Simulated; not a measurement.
Input file:

```yaml
crystal:
  lattice:
    - [3.9200001806, 0.0, 0.0]
    - [-1.9600000903, 3.3948197393, 0.0]
    - [0.0, 0.0, 5.41]
  atoms:
    - { symbol: Te, position: [0.3333333333, 0.6666666667, 0.25] }
    - { symbol: Te, position: [0.6666666667, 0.3333333333, 0.75] }
    - { symbol: Rh, position: [0.0573979565, 0.0, 0.0] }
basis:
  ecutwfc: 420
kpoints:
  mp_grid: { grid: [12, 12, 8] }
hamiltonian:
  xc: pbesol
scf:
  occupations: { method: gaussian, width: 0.1 }
output:
  forces: true
  stress: true
  eigenvalues: true
```

It can be run as
```bash
dft run input.yaml --threads 1 --pin off --backend cpu --events-out ev --progress --plain --runs-dir out  # memory cap (--max-ram) not shown
```

Level of theory: DFT PBEsol, scalar-relativistic, plane waves, PAW.

Abridged output (final results; tables in files aren't shown):

```
SCF 1 converged in 6 iterations: F = -20142.719748 eV  dr2 = 7.48e-8
SCF converged after 6 iterations
Free energy (F): -20142.719748 eV
Harris-Foulkes:  -20142.719748 eV  (|F-HF|=3.03e-8)
Internal energy: -20142.711129 eV  (E = F + TS)
E sigma→0 (E₀):  -20142.715439 eV
Entropy (-TS):   -0.008619 eV (-2.873 meV/atom)
Fermi energy:    12.726237 eV
--- Per-component energies (eV) ---
  E_band       = -646.466550
  E_kinetic    = 940.396645
  E_local      = -4731.341952  (includes V_loc(G=0)·N_el)
  E_nonlocal   = -257.085493
  E_hartree    = 2462.789805
  E_xc         = -468.929178
  E_vxc        = -488.459611  (∫ρ·V_xc dr)
  E_paw        = -12695.489620  (= ΣΔE_a)
  E_vpaw       = -1035.557109  (= ΣTr[D̂ρ^β])
  E_aug_tail   = 0.000456  (compensation charges beyond the density's cutoff)
  E_ewald      = -5394.077623
  E_core_change = 1.025830  (= ΣΔE_core)
  E_smearing   = -0.008619  (= −TS)
--- Forces (eV/Å), atoms counted from 1 ---
  atom   1  Te     1.19380669    -0.30783338     0.43628733
  atom   2  Te     1.19380669     0.30783338    -0.43628733
  atom   3  Rh    -2.38755678     0.00000000     0.00000000
--- Stress (GPa, compression-positive) ---
        2.411117       0.000000       0.000000
        0.000000       0.643310      -1.942477
        0.000000      -1.942480       1.589357
  P = ⅓ Tr σ = 1.5479 GPa (15.479 kbar)
--- Band table (eV; the first three rows and the last of 320) ---
  k-point 0: bands = ["-65.5010", "-33.5065", "-33.4893", "-33.4353", "-24.3097", "-24.3088", "-24.2947", "-24.2938", "-24.2891", "-24.2891", "-24.2868", "-24.2867", "-24.2792", "-24.2776", "-0.6472", "2.3035", "6.7434", "8.3089", "8.3238", "10.2032", "10.2812", "11.4075", "13.3528", "13.4596", "14.0129", "14.7912", "15.3549", "16.6742", "18.8470", "19.8178"]
  k-point 1: bands = ["-65.5010", "-33.5065", "-33.4893", "-33.4353", "-24.3089", "-24.3081", "-24.2949", "-24.2941", "-24.2895", "-24.2893", "-24.2873", "-24.2870", "-24.2792", "-24.2773", "-0.5819", "2.1036", "7.0108", "8.3195", "8.3437", "10.1959", "10.2738", "11.3919", "13.2464", "13.3432", "13.9582", "14.9391", "15.2104", "16.7850", "19.0662", "19.7563"]
  k-point 2: bands = ["-65.5010", "-33.5065", "-33.4893", "-33.4353", "-24.3069", "-24.3059", "-24.2957", "-24.2947", "-24.2908", "-24.2899", "-24.2886", "-24.2876", "-24.2789", "-24.2766", "-0.3914", "1.6353", "7.6408", "8.3468", "8.4158", "10.1793", "10.2555", "11.3304", "13.0363", "13.1305", "13.5151", "15.2085", "15.2642", "17.1073", "19.3007", "19.5884"]
  k-point 319: bands = ["-65.5007", "-33.5089", "-33.4950", "-33.4359", "-24.3056", "-24.3018", "-24.2997", "-24.2972", "-24.2907", "-24.2883", "-24.2852", "-24.2823", "-24.2780", "-24.2757", "1.4395", "1.4420", "7.3327", "7.3554", "8.9130", "9.0478", "9.9233", "10.6963", "10.8177", "11.2483", "11.7447", "15.2057", "15.3413", "19.2279", "19.6540", "20.5623"]
```

Self-consistency was reached.

Run time: the PBEsol single point behind this (3 atoms in its input) took 31 s of wall time on one thread (processor not recorded). The program was a development build.
